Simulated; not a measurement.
A plane-wave DFT run (scalar-relativistic PAW potentials unless the input names others): input and command.

```yaml
crystal:
  lattice:
    - [3.7876303073, 0.0, 0.0]
    - [-1.8938151536, 3.2801840662, 0.0]
    - [0.0, 0.0, 25.050908386]
  atoms:
    - { symbol: S, position: [0.0, 0.0, 0.301960783] }
    - { symbol: Zn, position: [0.3333333333, 0.6666666667, 0.3252882082] }
    - { symbol: S, position: [0.3333333333, 0.6666666667, 0.427760434] }
    - { symbol: Zn, position: [0.6666666667, 0.3333333333, 0.4498328002] }
    - { symbol: S, position: [0.6666666667, 0.3333333333, 0.5523009153] }
    - { symbol: Zn, position: [0.0, 0.0, 0.5750790611] }
    - { symbol: S, position: [0.0, 0.0, 0.6795677903] }
    - { symbol: Zn, position: [0.3333333333, 0.6666666667, 0.688210008] }
basis:
  ecutwfc: 420
kpoints:
  mp_grid: { grid: [9, 9, 1] }
hamiltonian:
  xc: pbesol
  hubbard: { sites: [{ species: Zn, l: p, u_eff: 40.0 }] }
scf:
  occupations: { method: gaussian, width: 0.05 }
  max_iter: 80
output:
  forces: true
  eigenvalues: true
efield:
  axis: 3
  dipole_correction: true
  ramp_width: 0.04
```

```bash
dft run input.yaml --threads 1 --pin off --max-ram 2560MiB --backend cpu --events-out ev --progress --plain --runs-dir out
```

Abridged log:
```
Basis set: ecut = 420 eV, 6083 PW (Γ), exchange–correlation on 54×54×360 points (8 copies of the dense FFT grid, shifted against one another)
Bands: 44, of which v1, the nominal top of the filled ones, is band 36 counted from 1 (35 counted from 0)
Symmetry: 6 space group operations
k-points: 12 of 81 (time reversal used)
SCF iter   1: F=—  HF=-16633.221174 eV  |F-HF|=—  |Δ(HF+E_count)|=         —  Δρ=6.38e-2  dr2=2.68e1  ethr=3.10e-3  p= 0.000 e·Å  D=-6.37e-7 V/Å  ΔV_dip=0.00 eV  dr2_dipole=3.55e0  V_vac-E_F(+/−)=5.24/5.24 eV  ⟨swp⟩=14.2  Hψ=3933  notcnv=0  defer=1
efield: sawtooth ramp at fractional position 0.9751 (placed from the atoms, in the widest stretch of the axis that holds none; the zero of the levels goes with the place), width 0.0400; the density the first Hamiltonian is built on has a dipole p =  0.000 e·Å; the dipole correction subtracts the counter field D = -6.37e-7 V/Å, which shifts the + side's vacuum level by +0.00 eV against the − side's; the planar-averaged density in the ramp window peaks in size at 3.1e-6 e/Å³
SCF iter   2: F=—  HF=-16627.866813 eV  |F-HF|=—  |Δ(HF+E_count)|=    5.35e0  Δρ=5.49e-2  dr2=2.69e2  ethr=3.10e-3  p=0.566 e·Å  D=3.29e-1 V/Å  ΔV_dip=-8.25 eV  dr2_dipole=2.50e2  V_vac-E_F(+/−)=-1.39/6.86 eV  ⟨swp⟩=6.6  Hψ=1793  notcnv=0  defer=27  recentre
SCF iter   3: F=—  HF=-16628.882863 eV  |F-HF|=—  |Δ(HF+E_count)|=    1.02e0  Δρ=4.62e-2  dr2=1.51e1  ethr=3.10e-3  p=0.076 e·Å  D=4.43e-2 V/Å  ΔV_dip=-1.11 eV  dr2_dipole=2.94e0  V_vac-E_F(+/−)=4.58/5.69 eV  ⟨swp⟩=4.7  Hψ=1639  notcnv=0  defer=24
SCF iter   4: F=—  HF=-16627.538233 eV  |F-HF|=—  |Δ(HF+E_count)|=    1.34e0  Δρ=2.60e-2  dr2=2.01e1  ethr=3.10e-3  p=-0.338 e·Å  D=-1.96e-1 V/Å  ΔV_dip=4.92 eV  dr2_dipole=1.35e1  V_vac-E_F(+/−)=6.90/2.00 eV  ⟨swp⟩=4.6  Hψ=1682  notcnv=0  defer=30
SCF iter   5: F=—  HF=-16625.368431 eV  |F-HF|=—  |Δ(HF+E_count)|=    2.17e0  Δρ=9.32e-3  dr2=4.53e0  ethr=3.10e-3  p=-0.213 e·Å  D=-1.24e-1 V/Å  ΔV_dip=3.10 eV  dr2_dipole=4.24e0  V_vac-E_F(+/−)=7.44/4.38 eV  ⟨swp⟩=3.9  Hψ=1526  notcnv=0  defer=34
SCF iter   6: F=—  HF=-16625.115133 eV  |F-HF|=—  |Δ(HF+E_count)|=   2.53e-1  Δρ=6.85e-3  dr2=3.93e0  ethr=3.10e-3  p=-0.146 e·Å  D=-8.50e-2 V/Å  ΔV_dip=2.13 eV  dr2_dipole=3.58e0  V_vac-E_F(+/−)=7.05/4.96 eV  ⟨swp⟩=1.6  Hψ=635  notcnv=0  defer=48
SCF iter   7: F=—  HF=-16624.811319 eV  |F-HF|=—  |Δ(HF+E_count)|=   3.04e-1  Δρ=6.16e-3  dr2=3.17e0  ethr=3.10e-3  p=-0.066 e·Å  D=-3.85e-2 V/Å  ΔV_dip=0.96 eV  dr2_dipole=3.02e0  V_vac-E_F(+/−)=6.25/5.32 eV  ⟨swp⟩=1.1  Hψ=625  notcnv=0  defer=48
SCF iter   8: F=—  HF=-16624.481821 eV  |F-HF|=—  |Δ(HF+E_count)|=   3.29e-1  Δρ=5.14e-3  dr2=2.57e0  ethr=3.10e-3  p=0.042 e·Å  D=2.46e-2 V/Å  ΔV_dip=-0.62 eV  dr2_dipole=2.35e0  V_vac-E_F(+/−)=5.26/5.91 eV  ⟨swp⟩=2.9  Hψ=522  notcnv=0  defer=48
   ...
SCF iter  23: F=—  HF=-16624.030245 eV  |F-HF|=—  |Δ(HF+E_count)|=   4.81e-4  Δρ=1.60e-4  dr2=1.66e-3  ethr=5.25e-6  p=0.384 e·Å  D=2.23e-1 V/Å  ΔV_dip=-5.59 eV  dr2_dipole=1.21e-3  V_vac-E_F(+/−)=0.60/6.19 eV  ⟨swp⟩=2.1  Hψ=596  notcnv=0  defer=27
SCF iter  24: F=—  HF=-16624.029947 eV  |F-HF|=—  |Δ(HF+E_count)|=   2.98e-4  Δρ=1.25e-4  dr2=5.87e-4  ethr=2.30e-6  p=0.389 e·Å  D=2.26e-1 V/Å  ΔV_dip=-5.67 eV  dr2_dipole=3.26e-4  V_vac-E_F(+/−)=0.52/6.19 eV  ⟨swp⟩=2.1  Hψ=622  notcnv=0  defer=27
SCF iter  25: F=—  HF=-16624.029801 eV  |F-HF|=—  |Δ(HF+E_count)|=   1.46e-4  Δρ=6.25e-5  dr2=2.78e-5  ethr=8.15e-7  p=0.394 e·Å  D=2.29e-1 V/Å  ΔV_dip=-5.73 eV  dr2_dipole=6.83e-6  V_vac-E_F(+/−)=0.45/6.18 eV  ⟨swp⟩=3.8  Hψ=1052  notcnv=0  defer=27
SCF iter  26: F=—  HF=-16624.029815 eV  |F-HF|=—  |Δ(HF+E_count)|=   1.49e-5  Δρ=6.20e-5  dr2=9.25e-6  ethr=3.86e-8  p=0.394 e·Å  D=2.29e-1 V/Å  ΔV_dip=-5.74 eV  dr2_dipole=2.93e-7  V_vac-E_F(+/−)=0.44/6.18 eV  ⟨swp⟩=3.0  Hψ=1397  notcnv=0  defer=27
SCF iter  27: F=—  HF=-16624.029811 eV  |F-HF|=—  |Δ(HF+E_count)|=   4.51e-6  Δρ=1.85e-5  dr2=9.23e-7  ethr=1.28e-8  p=0.394 e·Å  D=2.29e-1 V/Å  ΔV_dip=-5.74 eV  dr2_dipole=2.35e-7  V_vac-E_F(+/−)=0.44/6.18 eV  ⟨swp⟩=3.0  Hψ=1216  notcnv=0  defer=27
SCF iter  28: F=—  HF=-16624.029811 eV  |F-HF|=—  |Δ(HF+E_count)|=   2.32e-8  Δρ=1.10e-5  dr2=7.15e-7  ethr=1.28e-9  p=0.394 e·Å  D=2.29e-1 V/Å  ΔV_dip=-5.73 eV  dr2_dipole=1.43e-7  V_vac-E_F(+/−)=0.44/6.18 eV  ⟨swp⟩=3.0  Hψ=1148  notcnv=0  defer=27
SCF iter  29: F=—  HF=-16624.029811 eV  |F-HF|=—  |Δ(HF+E_count)|=   8.12e-8  Δρ=6.83e-6  dr2=2.46e-7  ethr=9.94e-10  p=0.394 e·Å  D=2.29e-1 V/Å  ΔV_dip=-5.73 eV  dr2_dipole=7.49e-8  V_vac-E_F(+/−)=0.44/6.18 eV  ⟨swp⟩=2.6  Hψ=977  notcnv=0  defer=27
SCF iter  30: F=-16624.029811 eV  HF=-16624.029811 eV  |F-HF|=4.11e-8  |Δ(HF+E_count)|=   3.68e-8  Δρ=3.51e-6  dr2=4.08e-8  ethr=1.39e-10  p=0.394 e·Å  D=2.29e-1 V/Å  ΔV_dip=-5.73 eV  dr2_dipole=1.21e-8  V_vac-E_F(+/−)=0.44/6.18 eV  ⟨swp⟩=22.3  Hψ=4155  notcnv=0
WARN: efield: at this solve's end the planar-averaged density reaches 1.20e-4 e/Å³ inside the ramp window [0.9352, 0.0550] (bound 1e-5 e/Å³); the window's nearer edge stands 6.19 Å from this solve's nearest atom along the axis. Its work functions, free energy, forces, stress, dipole, levels and responses can be off, and this figure does not tell by how much. The cell may have no vacuum along `efield.axis`. A short vacuum, a low `basis.ecutwfc` or `basis.ecutrho_ratio` and negative occupations (`scf.occupations.method`) can put density there. See the manual's quickstart, § The vacuum guard
SCF 1 converged in 30 iterations: F = -16624.029811 eV  dr2 = 4.08e-8
SCF converged after 30 iterations
Free energy (F): -16624.029811 eV
Harris-Foulkes:  -16624.029811 eV  (|F-HF|=4.11e-8)
Internal energy: -16624.028658 eV  (E = F + TS)
E sigma→0 (E₀):  -16624.029235 eV
Entropy (-TS):   -0.001153 eV (-0.144 meV/atom)
Fermi energy:    3.079433 eV
Dipole field:    D = 0.229013 V/Å  (p = 0.393901 e·Å, saw-weighted, corrected)
Work function:   Φ+ = 0.4434 eV (in doubt: plateau slope 2.2e-2 eV/Å)   Φ− = 6.1843 eV
Levels:          The Fermi level and band energies are counted from a zero that moves with the ramp; work functions are not
Vacuum region:   at the solve's end the planar-averaged density reaches 1.20e-4 e/Å³ inside the ramp window [0.9352, 0.0550] (bound 1e-5 e/Å³)
--- Forces (eV/Å), atoms counted from 1 ---
  atom   1  S      0.00000000     0.00000000    -0.96246192
  atom   2  Zn     0.00000000     0.00000000    -1.04941259
  atom   3  S      0.00000000     0.00000000    -0.19647778
  atom   4  Zn     0.00000000     0.00000000    -0.13742211
  atom   5  S      0.00000000     0.00000000     0.13128028
  atom   6  Zn     0.00000000     0.00000000    -0.22974465
  atom   7  S      0.00000000     0.00000000     0.36084670
  atom   8  Zn     0.00000000     0.00000000     2.08143240
Occupation matrices written to <dir>
```

Q: Find the fault.

A: The fault is an enormous or negative U (hamiltonian.hubbard: not typed → {"sites": [{"species": "Zn", "l": "p", "u_eff": 40.0}]}, the first being the value of the sound run). Setting it back cures it. The run converged all the same, with an energy at zero smearing 5.5 eV/atom above the reference's (the Hamiltonian itself differs), largest force 2.081 eV/Å, gap on the mesh 0.11 eV, so convergence alone doesn't show that an input is right. A reference run on usual settings, whose relaxation ended at this geometry, converged, and the end of its own relaxation has largest force 0.007 eV/Å, no gap on the mesh.

Time: 50 s on 1 thread of Arm Neoverse V2, on a shared host, peak memory 0.55 GiB.